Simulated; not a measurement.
# RbH

```xyz
2
Lattice="0.0000 3.0041 3.0041 3.0041 0.0000 3.0041 3.0041 3.0041 0.0000" Properties=species:S:1:pos:R:3 pbc="T T T"
Rb    3.0041    3.0041    3.0041
H     0.0000    0.0000    0.0000
```

Atom numbers follow the list: Rb1, H2.

Conventional cell: a = 6.008 Å, b = 6.008 Å, c = 6.008 Å, α = 90.00°, β = 90.00°, γ = 90.00°. Around Rb (atom 1) lie 6 H at 3.00 Å. Around H (atom 2) lie 6 Rb at 3.00 Å.

The cell is the one relaxed in the Materials Project (mp-24721), not relaxed further here; entries there can be hypothetical.

Methods: DFT, r2SCAN, all-electron LAPW, scalar-relativistic; DFT, r2SCAN, PAW with the program's default frozen-core files, scalar-relativistic.

For LAPW: a Γ-centred 8×8×8 k mesh, Fermi–Dirac smearing of 0.03 eV, basis error target 0.25 meV/atom, no spin polarisation. PAW takes a cutoff of 500 eV at this cell (files made with PBE, cores remade for this functional). The runs share mesh, smearing and spin set-up. Values come from LAPW unless marked.

```yaml
Band_gap: 3.32 eV, direct at L (0.5, 0.5, 0.5)
Löwdin_charges_with_0.05_e_of_the_cell_spilling_out_of_the_atomic_basis_so_their_sizes_and_signs_hang_on_that_basis: Rb1 0.69, H2 -0.64 e
Bader_charges_from_the_PAW_run: Rb1 +0.78, H2 -0.78 e
Volume_per_atom: 27.11 Å³
Pressure_at_this_cell: -0.2 kbar
```

Two timed runs behind this (inputs of 2 atoms) needed 11 s of wall time each, on one thread (processor not recorded). The program was a development build.
